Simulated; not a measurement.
## Ba2ZnO3: the gap from level to level

A database entry relaxed whole under r2SCAN at zero pressure (C2/c, No. 15):

```
CELL_PARAMETERS angstrom
2.92496 -5.68691 0.00880
2.92496 5.68691 0.00880
-0.76119 0.00000 12.56017
ATOMIC_POSITIONS crystal
Ba 0.13720 0.34465 0.42497
Ba 0.65535 0.86280 0.07503
Ba 0.86280 0.65535 0.57503
Ba 0.34465 0.13720 0.92497
Ba 0.43873 0.02855 0.34736
Ba 0.97145 0.56127 0.15264
Ba 0.56127 0.97145 0.65264
Ba 0.02855 0.43873 0.84736
Zn 0.26884 0.27231 0.66378
Zn 0.72769 0.73116 0.83622
Zn 0.73116 0.72769 0.33622
Zn 0.27231 0.26884 0.16378
O 0.85198 0.51139 0.36693
O 0.48861 0.14802 0.13307
O 0.14802 0.48861 0.63307
O 0.51139 0.85198 0.86693
O 0.40633 0.59367 0.25000
O 0.59367 0.40633 0.75000
O 0.00320 0.99680 0.25000
O 0.99680 0.00320 0.75000
O 0.67442 0.87144 0.46478
O 0.12856 0.32558 0.03522
O 0.32558 0.12856 0.53522
O 0.87144 0.67442 0.96478
```

Its volume is 17.41 Å³ an atom, +0.3 % against the entry's 17.36, a cell as deposited in COD (1992).

Single points on this cell with plane-wave PAW DFT (r2SCAN 500 eV, hybrids 420 eV; fermi-dirac occupations of width 0.020 eV; no moments): r2SCAN on a 4×4×2 Γ-centred mesh; r2SCAN with spin-orbit coupling on a 2×2×2 Γ-centred mesh; HSE06 on a 2×2×2 Γ-centred mesh; PBE0 on a 2×2×2 Γ-centred mesh.

Q: How do gap, pressure and charges move from level to level?

A: The runs give:

```tsv
level	gap (eV), or kind	pressure (GPa)	Bader charge of Ba (e)	Bader charge of Zn (e)	Bader charge of O (e)
r2SCAN	3.44	0.0	+1.51	+1.18	-1.40
r2SCAN with spin-orbit coupling	3.44	0.0	+1.52	+1.18	-1.40
HSE06	its mesh misses the band edges	0.1	+1.54	+1.19	-1.42
PBE0	its mesh misses the band edges	0.0	+1.54	+1.19	-1.42
```

Under r2SCAN the gap is 3.44 eV, over mesh and band path. Spin-orbit coupling moves the r2SCAN gap by +0.00 eV.

Caveats: the relaxation kept the start's symmetry; hybrid pressures are good to a few tenths of a GPa; pressure is positive in compression.

Run times: 5 timed runs behind this (inputs of 24 atoms) took 86 s to 11 min of wall time each (median 2.2 min), on 6 threads of Intel Xeon Platinum 8488C (Sapphire Rapids). Launch command: `dft run input.yaml --threads 6 --pin off --max-ram 14336MiB --backend cpu --events-out ev --progress --plain --runs-dir out`. The hosts were shared, and the program was a development build.
